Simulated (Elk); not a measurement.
# CdAg: energy less reference against radius times cutoff

All-electron APW+lo DFT of a crystal at fixed atoms; convergence with one numerical setting: free energy less that at the reference value of the setting, and other results at the setting. The results are calculated, by Elk 11.2.3 patched.

Structure of every row (space group Pm-3m, No. 221):
```
CdAg
1.0
      3.3300     0.0000     0.0000
      0.0000     3.3300     0.0000
      0.0000     0.0000     3.3300
Cd Ag
1 1
Direct
  0.50000 0.50000 0.50000
  0.00000 0.00000 0.00000
```

Settings of every row: method all-electron APW+lo; functional PBE; relativity scalar; k mesh 10x10x10; filling fermi-dirac; smearing width 0.0272 eV; density cutoff 16 1/bohr; wave l max 10; potential l max 7; inner l max 3; radial mesh scale 2; empty states per atom 8; radial step 4; loop limit 120; potential tolerance 1e-06 hartree; point nuclei yes; added local orbitals none; energy tolerance 1e-05 hartree; reference radius times cutoff 10.

Atom:
```csv
element,start moment (sign of the seed field),sphere radius (Å)
Cd,0,1.3282
Ag,0,1.3282
```

Limits: convergence sweep.

```csv
row,radius times cutoff,energy less reference (meV/atom)
1,5.5,2538
2,6.5,?
3,8.5,38
4,9,15
5,10,0
```

Question: what energy less reference should row 2 give?

Worked fit of energy less reference. Measure energy less reference from the row at the highest cutoff, 0 meV/atom, and take the logarithm of what remains: 5.5 → 7.84, 8.5 → 3.64, 9 → 2.71. A straight line through these is ln|rest| = 15.793 − 1.443 × cutoff, so the rest falls by a factor of e every 0.693 ; from 3 rows that is a rough guide, not a law, and the row at the highest cutoff isn't the limit itself. At 6.5  the line gives ln|rest| = 6.413, a rest of 610 meV/atom, and so 0 + 610 = 610 meV/atom.

The calculation gave 744 meV/atom. The fit lies 134 meV/atom (18 % of the value, 5.3 % of the column's range) below it; its largest miss of a shown row is 44 meV/atom.

Timing: 5 timed runs behind this (inputs of 2 atoms) took 24 to 76 s of wall time each (median 47 s), on one thread (processor not recorded).
